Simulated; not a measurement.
# MoF3 (database structure): how the settings move a single-point run

Question: which choices in the input matter for MoF3 (database structure)?

Computed with an electronic-structure code (reference: DFT PBE, plane waves, PAW, scalar-relativistic, no spin polarisation, unless a step's input says otherwise).

## (1) Starting point

Symmetry: R-3c, No. 167, trigonal system. Conventional cell: a = 5.217 Å, b = 5.217 Å, c = 14.433 Å, α = 90.00°, β = 90.00°, γ = 120.00°. F (site symmetry 2) is surrounded by 2 Mo at 2.04 Å. Mo (site symmetry -3) has 6 F at 2.04 Å as nearest neighbours.

As a file:

```cif
data_structure
_symmetry_space_group_name_H-M 'R-3c:H'
_symmetry_Int_Tables_number 167
_cell_length_a 5.2175
_cell_length_b 5.2175
_cell_length_c 14.4334
_cell_angle_alpha 90.000
_cell_angle_beta 90.000
_cell_angle_gamma 120.000
_cell_volume 340.27
loop_
_atom_site_label
_atom_site_type_symbol
_atom_site_symmetry_multiplicity
_atom_site_Wyckoff_symbol
_atom_site_fract_x
_atom_site_fract_y
_atom_site_fract_z
_atom_site_occupancy
F1 F 18 e 0.37000 0.37000 0.25000 1
Mo1 Mo 6 b 0.00000 0.00000 0.00000 1
```

## (2) The reference run

input.yaml reads:

```yaml
crystal:
  lattice:
    - [2.397849, -4.633842, 0.0]
    - [2.397849, -1.696518, -4.312115]
    - [5.676366, 0.0, 0.0]
  atoms:
    - { symbol: F, position: [0.38, 0.75, 0.75] }
    - { symbol: F, position: [0.12, 0.38, 0.75] }
    - { symbol: F, position: [0.75, 0.12, 0.75] }
    - { symbol: F, position: [0.62, 0.25, 0.25] }
    - { symbol: F, position: [0.88, 0.62, 0.25] }
    - { symbol: F, position: [0.25, 0.88, 0.25] }
    - { symbol: Mo, position: [0.0, 0.0, 0.0] }
    - { symbol: Mo, position: [0.5, 0.5, 0.5] }
  symmetry: { tolerance: 0.0003 }
kpoints:
  mp_grid: { grid: [4, 4, 4], shift: [0, 0, 0] }
magnetization:
  spin_polarized: false
scf:
  occupations: { method: fermi_dirac }
hamiltonian:
  pseudopotentials: { kind: paw }
  xc: pbe
basis:
  ecutwfc: 420
output:
  forces: true
  stress: true
  eigenvalues: true
```

The run is started by

```
dft run input.yaml --threads 1 --pin off --max-ram 2560MiB --backend cpu --events-out ev --progress --plain --runs-dir out
```

What it wrote, shortened:

```text
Warning: crystal.lattice misses the space group found at crystal.symmetry.tolerance 3.0e-4 in a digit that the deck types, which is why this is a warning: making the lattice exact moves one of its numbers by a whole unit of that number's last typed decimal, or more. The operation that it [...]
Warning: RAYON_NUM_THREADS=1 ignored (pool sized by the plan → 1); use --threads N
[...]
Pseudopotentials: kind: paw
Pseudopotential: F, paw, valence charge 7, recommended cutoff 420 eV (normal), F.paw
Pseudopotential: Mo, paw, valence charge 14, recommended cutoff 420 eV (normal), Mo.paw
Functional definition: PBE
[...]
Crystal: 8 atoms, lattice volume = 113.423 Å³
Basis set: ecut = 420 eV, 2237 PW (Γ), exchange–correlation on 72×72×80 points (8 copies of the dense FFT grid, shifted against one another)
Bands: 43, of which v1, the nominal top of the filled ones, is band 35 counted from 1 (34 counted from 0)
Symmetry: 12 space group operations
Space group: R-3c (ITA 167), of the structure as read, at distance tolerance 1.5e-3 Å
k-points: 13 of 64
[...]
SCF iter   1: F=—  HF=-14761.596861 eV  |F-HF|=—  |Δ(HF+E_count)|=         —  Δρ=2.15e-3  dr2=1.37e-3  ethr=1.77e-3  ⟨swp⟩=6.1  Hψ=2082  notcnv=0
[...]
SCF iter   7: F=-14761.600265 eV  HF=-14761.600265 eV  |F-HF|=2.31e-8  |Δ(HF+E_count)|=   8.29e-8  Δρ=5.79e-6  dr2=3.47e-8  ethr=1.43e-10  ⟨swp⟩=4.2  Hψ=1855  notcnv=0
[...]
SCF converged after 7 iterations
Free energy (F): -14761.600265 eV
[...]
E sigma→0 (E₀):  -14761.421006 eV
Entropy (-TS):   -0.358517 eV (-44.815 meV/atom)
Fermi energy:    7.858986 eV
[...]
--- Forces (eV/Å), atoms counted from 1 ---
  atom   1  F     -0.08670595     0.16755907     0.00000002
  atom   2  F     -0.00000000    -0.10621320     0.15592536
  atom   3  F      0.08670595    -0.06134587    -0.15592538
  atom   4  F      0.08670595    -0.16755907    -0.00000002
  atom   5  F      0.00000000     0.10621320    -0.15592536
  atom   6  F     -0.08670595     0.06134587     0.15592538
  atom   7  Mo    -0.00000000     0.00000000     0.00000000
  atom   8  Mo    -0.00000000    -0.00000000    -0.00000000
[...]
--- Stress (GPa, compression-positive) ---
        0.157501       0.198871       0.135467
        0.198871      -0.123907       0.070099
        0.135467       0.070099      -0.179066
  P = ⅓ Tr σ = -0.0485 GPa (-0.485 kbar)
--- Band table (eV; the first three rows and the last of 13) ---
[...]
```

Run time: 3.8 s. Hardware: 1 thread of Arm Neoverse V1, shared host; peak memory 0.36 GiB.

## (3) Variant: symmetry.detect false, dr2_threshold 1.0e-06, tolerance left out

Edit input.yaml of step 2 so:

```diff
@@ -14,3 +14,3 @@
     - { symbol: Mo, position: [0.5, 0.5, 0.5] }
-  symmetry: { tolerance: 0.0003 }
+  symmetry: { detect: false }
 kpoints:
@@ -21,2 +21,3 @@
   occupations: { method: fermi_dirac }
+  convergence: { dr2_threshold: 1.0e-06 }
 hamiltonian:
@@ -30 +31,5 @@
   eigenvalues: true
+  write_density: true
+  write_potential: true
+  elf: true
+  volumetric_format: npy
```

The run is started by

```
dft run input.yaml --threads 1 --pin off --max-ram 2560MiB --backend cpu --events-out ev --progress --plain --runs-dir out
```

What it wrote, shortened:

```text
Warning: scf.convergence.dr2_threshold = 1e-6 eV is looser than this run's default, which is 1e-7 eV or tighter. The error in the forces grows as the threshold's square root, so leave the key out unless less accurate forces are enough
Warning: output.stress: scf.convergence.dr2_threshold = 1e-6 eV is looser than the 8e-10 eV advised for a printed stress (1e-10 eV for each atom of the cell: 8). What an SCF threshold leaves in a stress goes as its square root, and in the free energy as the threshold itself, and one [...]
Warning: RAYON_NUM_THREADS=1 ignored (pool sized by the plan → 1); use --threads N
[...]
[... 4 set-up lines as earlier in the session ...]
[...]
Crystal: 8 atoms, lattice volume = 113.423 Å³
Basis set: ecut = 420 eV, 2237 PW (Γ), exchange–correlation on 72×72×80 points (8 copies of the dense FFT grid, shifted against one another)
Bands: 43, of which v1, the nominal top of the filled ones, is band 35 counted from 1 (34 counted from 0)
Symmetry: 1 space group operations
k-points: 36 of 64 (time reversal used)
[...]
SCF iter   1: F=—  HF=-14761.596865 eV  |F-HF|=—  |Δ(HF+E_count)|=         —  Δρ=2.15e-3  dr2=1.37e-3  ethr=1.77e-3  ⟨swp⟩=6.1  Hψ=5768  notcnv=0
[...]
SCF iter   6: F=-14761.600265 eV  HF=-14761.600265 eV  |F-HF|=2.89e-7  |Δ(HF+E_count)|=   4.97e-7  Δρ=1.71e-5  dr2=3.69e-7  ethr=1.43e-9  ⟨swp⟩=9.2  Hψ=10844  notcnv=0
[...]
SCF converged after 6 iterations
Free energy (F): -14761.600265 eV
[...]
E sigma→0 (E₀):  -14761.421008 eV
Entropy (-TS):   -0.358514 eV (-44.814 meV/atom)
Fermi energy:    7.858702 eV
[...]
--- Forces (eV/Å), atoms counted from 1 ---
  atom   1  F     -0.08672678     0.16761323     0.00000191
  atom   2  F      0.00000788    -0.10623580     0.15595809
  atom   3  F      0.08671751    -0.06137245    -0.15595965
  atom   4  F      0.08672669    -0.16761331    -0.00000189
  atom   5  F     -0.00000782     0.10623581    -0.15595781
  atom   6  F     -0.08671726     0.06137228     0.15595941
  atom   7  Mo    -0.00000029     0.00000090    -0.00000277
  atom   8  Mo     0.00000036    -0.00000182    -0.00000071
[...]
--- Stress (GPa, compression-positive) ---
        0.156850       0.198893       0.135352
        0.198893      -0.124734       0.069948
        0.135352       0.069948      -0.179687
  P = ⅓ Tr σ = -0.0492 GPa (-0.492 kbar)
--- Band table (eV; the first three rows and the last of 36) ---
[...]
```

Run time: 20 s. Hardware: 1 thread of Arm Neoverse V1, shared host; peak memory 0.39 GiB.

The changed use of symmetry and convergence setting doesn't alter the result here (within 0.5 meV/atom).

## (4) Changed: xc lda, ecutwfc 800 eV

Edit input.yaml of step 2 so:

```diff
@@ -23,5 +23,5 @@
   pseudopotentials: { kind: paw }
-  xc: pbe
+  xc: lda
 basis:
-  ecutwfc: 420
+  ecutwfc: "800 eV"
 output:
```

The run is started by

```
dft run input.yaml --threads 1 --pin off --max-ram 2560MiB --backend cpu --events-out ev --progress --plain --runs-dir out
```

What it wrote, shortened:

```text
Warning: crystal.lattice misses the space group found at crystal.symmetry.tolerance 3.0e-4 in a digit that the deck types, which is why this is a warning: making the lattice exact moves one of its numbers by a whole unit of that number's last typed decimal, or more. The operation that it [...]
Warning: RAYON_NUM_THREADS=1 ignored (pool sized by the plan → 1); use --threads N
[...]
[... 3 set-up lines as earlier in the session ...]
Functional definition: SPW92
[...]
Crystal: 8 atoms, lattice volume = 113.423 Å³
Basis set: ecut = 800 eV, 5801 PW (Γ)
Bands: 43, of which v1, the nominal top of the filled ones, is band 35 counted from 1 (34 counted from 0)
[... 2 set-up lines as earlier in the session ...]
k-points: 13 of 64
[...]
SCF iter   1: F=—  HF=-14447.467024 eV  |F-HF|=—  |Δ(HF+E_count)|=         —  Δρ=1.87e-2  dr2=2.75e-1  ethr=1.77e-3  ⟨swp⟩=5.8  Hψ=2112  notcnv=0
[...]
SCF iter   8: F=-14447.393030 eV  HF=-14447.393030 eV  |F-HF|=3.87e-9  |Δ(HF+E_count)|=   3.52e-8  Δρ=5.56e-6  dr2=1.90e-8  ethr=1.43e-10  ⟨swp⟩=3.8  Hψ=2427  notcnv=0
[...]
SCF converged after 8 iterations
Free energy (F): -14447.393030 eV
[...]
E sigma→0 (E₀):  -14447.216962 eV
Entropy (-TS):   -0.352137 eV (-44.017 meV/atom)
Fermi energy:    7.484717 eV
[...]
--- Forces (eV/Å), atoms counted from 1 ---
  atom   1  F     -0.25745861     0.49753823     0.00000006
  atom   2  F     -0.00000000    -0.31538208     0.46299392
  atom   3  F      0.25745861    -0.18215615    -0.46299398
  atom   4  F      0.25745861    -0.49753823    -0.00000006
  atom   5  F      0.00000000     0.31538208    -0.46299392
  atom   6  F     -0.25745861     0.18215615     0.46299398
  atom   7  Mo    -0.00000000     0.00000000     0.00000000
  atom   8  Mo    -0.00000000     0.00000000     0.00000000
[...]
--- Stress (GPa, compression-positive) ---
       -9.309464       0.054555       0.037162
        0.054555      -9.386662       0.019230
        0.037162       0.019230      -9.401793
  P = ⅓ Tr σ = -9.3660 GPa (-93.660 kbar)
--- Band table (eV; the first three rows and the last of 13) ---
[...]
```

Run time: 9.1 s. Hardware: 1 thread of Arm Neoverse V1, shared host; peak memory 0.47 GiB.

A change of functional puts the total energy on another scale; the pressure goes from 0.0 to -9.4 GPa and the largest force goes from 0.19 to 0.56 eV/Å. The cutoff changed too. Cost: 8 SCF cycles against 7, 9.1 s against 3.8 s.

## (5) Variant: preconditioner kerker_dos

Edit input.yaml of step 2 so:

```diff
@@ -21,2 +21,3 @@
   occupations: { method: fermi_dirac }
+  mixing: { preconditioner: kerker_dos }
 hamiltonian:
@@ -30 +31,5 @@
   eigenvalues: true
+  write_density: true
+  write_potential: true
+  elf: true
+  volumetric_format: npy
```

The run is started by

```
dft run input.yaml --threads 1 --pin off --max-ram 2560MiB --backend cpu --events-out ev --progress --plain --runs-dir out
```

What it wrote, shortened:

```text
Warning: crystal.lattice misses the space group found at crystal.symmetry.tolerance 3.0e-4 in a digit that the deck types, which is why this is a warning: making the lattice exact moves one of its numbers by a whole unit of that number's last typed decimal, or more. The operation that it [...]
Warning: RAYON_NUM_THREADS=1 ignored (pool sized by the plan → 1); use --threads N
[...]
[... 4 set-up lines as earlier in the session ...]
[...]
Crystal: 8 atoms, lattice volume = 113.423 Å³
Basis set: ecut = 420 eV, 2237 PW (Γ), exchange–correlation on 72×72×80 points (8 copies of the dense FFT grid, shifted against one another)
Bands: 43, of which v1, the nominal top of the filled ones, is band 35 counted from 1 (34 counted from 0)
[... 2 set-up lines as earlier in the session ...]
k-points: 13 of 64
[...]
SCF iter   8: F=-14761.600265 eV  HF=-14761.600265 eV  |F-HF|=7.72e-8  |Δ(HF+E_count)|=   3.34e-7  Δρ=5.18e-6  dr2=4.02e-8  ethr=1.43e-10  ⟨swp⟩=8.8  Hψ=3457  notcnv=0
[...]
SCF converged after 8 iterations
Free energy (F): -14761.600265 eV
[...]
E sigma→0 (E₀):  -14761.421006 eV
Entropy (-TS):   -0.358518 eV (-44.815 meV/atom)
Fermi energy:    7.859002 eV
[...]
--- Forces (eV/Å), atoms counted from 1 ---
  atom   1  F     -0.08670790     0.16756283     0.00000002
  atom   2  F     -0.00000000    -0.10621559     0.15592887
  atom   3  F      0.08670790    -0.06134725    -0.15592889
  atom   4  F      0.08670790    -0.16756283    -0.00000002
  atom   5  F      0.00000000     0.10621559    -0.15592887
  atom   6  F     -0.08670790     0.06134725     0.15592889
  atom   7  Mo    -0.00000000     0.00000000    -0.00000000
  atom   8  Mo    -0.00000000     0.00000000     0.00000000
[...]
--- Stress (GPa, compression-positive) ---
        0.157443       0.198809       0.135424
        0.198809      -0.123878       0.070077
        0.135424       0.070077      -0.179019
  P = ⅓ Tr σ = -0.0485 GPa (-0.485 kbar)
--- Band table (eV; the first three rows and the last of 13) ---
[...]
```

Run time: 5.7 s. Hardware: 1 thread of Arm Neoverse V1, shared host; peak memory 0.36 GiB.

With the changed mixing the energy agrees within 0.5 meV/atom.

[end of part 1 of 2]
